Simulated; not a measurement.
Runs of the program on MnPt3. It takes space group Pm-3m (No. 221, cubic). Conventional cell: a = 3.900 Å, b = 3.900 Å, c = 3.900 Å, α = 90.00°, β = 90.00°, γ = 90.00°. Pt (site symmetry 4/mmm) has 8 Pt at 2.76 Å and 4 Mn at 2.76 Å as nearest neighbours. Mn (site symmetry m-3m) has 12 Pt at 2.76 Å as nearest neighbours.

```csv
task,level,cutoff (eV),basis error allowed,pressure (GPa),moment (μB),V0 of scaled cells (Å³/atom),B0 (GPa)
equation of state,LDA,-,0.002 eV/atom,-,-,14.19,273
band structure,LDA,254,0.002 eV/atom,-10.7,(a),-,-
single point,PBEsol,274,0.001 eV/atom,-4.9,4.21,-,-
equation of state,PBEsol,-,0.001 eV/atom,-,-,(b),253
band structure,PBEsol,254,0.002 eV/atom,-4.9,4.21,-,-
```

Alike in all rows: potentials or basis all-electron LAPW, scalar-relativistic; spin collinear, ferromagnetic start; cell as given; k mesh 7 × 7 × 7; smearing fermi-dirac 0.05 eV.

Q: Fill in the values left out.

A: (a) 4.16; (b) 14.53.

Not every run made on this cell is shown here.

Timing: 5 timed runs behind this (inputs of 4 atoms) took 26 s to 5.3 min of wall time each (median 43 s), on 4 threads of AMD EPYC 7R43 (Zen 3) or Arm Neoverse V2. The hosts were shared, and the program was a development build.
